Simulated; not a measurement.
# ZrO2: a run for the field gradients

```yaml
crystal:
  lattice:
    - [5.09098, 0.0, 0.0]
    - [0.0, 5.2093, 0.0]
    - [-0.7919336559, 0.0, 5.1716874582]
  atoms:
    - { symbol: Zr, position: [0.2761, 0.0388, 0.208] }
    - { symbol: Zr, position: [0.7239, 0.5388, 0.292] }
    - { symbol: Zr, position: [0.7239, 0.9612, 0.792] }
    - { symbol: Zr, position: [0.2761, 0.4612, 0.708] }
    - { symbol: O, position: [0.0775, 0.3501, 0.3278] }
    - { symbol: O, position: [0.9225, 0.8501, 0.1722] }
    - { symbol: O, position: [0.9225, 0.6499, 0.6722] }
    - { symbol: O, position: [0.0775, 0.1499, 0.8278] }
    - { symbol: O, position: [0.4449, 0.7591, 0.487] }
    - { symbol: O, position: [0.5551, 0.2591, 0.013] }
    - { symbol: O, position: [0.5551, 0.2409, 0.513] }
    - { symbol: O, position: [0.4449, 0.7409, 0.987] }
kpoints:
  mp_grid: { grid: [5, 5, 5] }
scf:
  occupations: { method: fermi_dirac, width: 0.3 }
  n_extra_bands: 0
  max_iter: 100
hamiltonian:
  xc: pbe
  pseudopotentials: { kind: paw, frozen_core: stored }
output:
  forces: true
  stress: true
  populations: true
  efg: { quadrupole_moments_barn: { Zr: -0.176, O: -0.02558 } }
```

```sh
dft run input.yaml --threads 1 --pin off --max-ram 3072MiB --backend cpu --events-out ev --progress --plain --runs-dir out
```

Q: Does this calculation finish, and if not, why?

A: The program refused the input. The input holds no extra empty bands under a smearing of 0.3 eV. The program says:

```
Error: inconsistent input (scf.n_extra_bands, scf.occupations.method): n_bands = 48 leaves no empty band above the 48 bands per channel that the deck's 96 electrons occupy, and the occupations search for the Fermi level (a smearing at a finite width, or tetrahedra): a level found among occupied bands alone can fill a metal as an insulator; raise scf.n_extra_bands until at least 49 bands are solved (omitted, it auto-derives to 65) (see scf.n_extra_bands in the input reference)
```

Against a sound input the change was `scf.n_extra_bands`: not typed → 0; `scf.occupations`: {method: fermi_dirac, width: 0.02} → {method: fermi_dirac, width: 0.3}; `scf.max_iter`: not typed → 100.

With the sound settings the run converges and gives V_zz (10²¹ V/m²) Zr 6.35 (η 0.33), O5 1.34 (η 0.74), O9 -1.14 (η 0.73); a site carries the number of its first atom in the input. At this cell the PBE pressure is 9 GPa, so with PBE the cell would grow if it were relaxed. The largest force is 0.3 eV/Å, so the atoms aren't at the calculated equilibrium and relaxing them would move these values. Without spin–orbit coupling (the program notes it for Zr) the gradients can shift by some per cent, and by up to a factor of two, as the program warns.
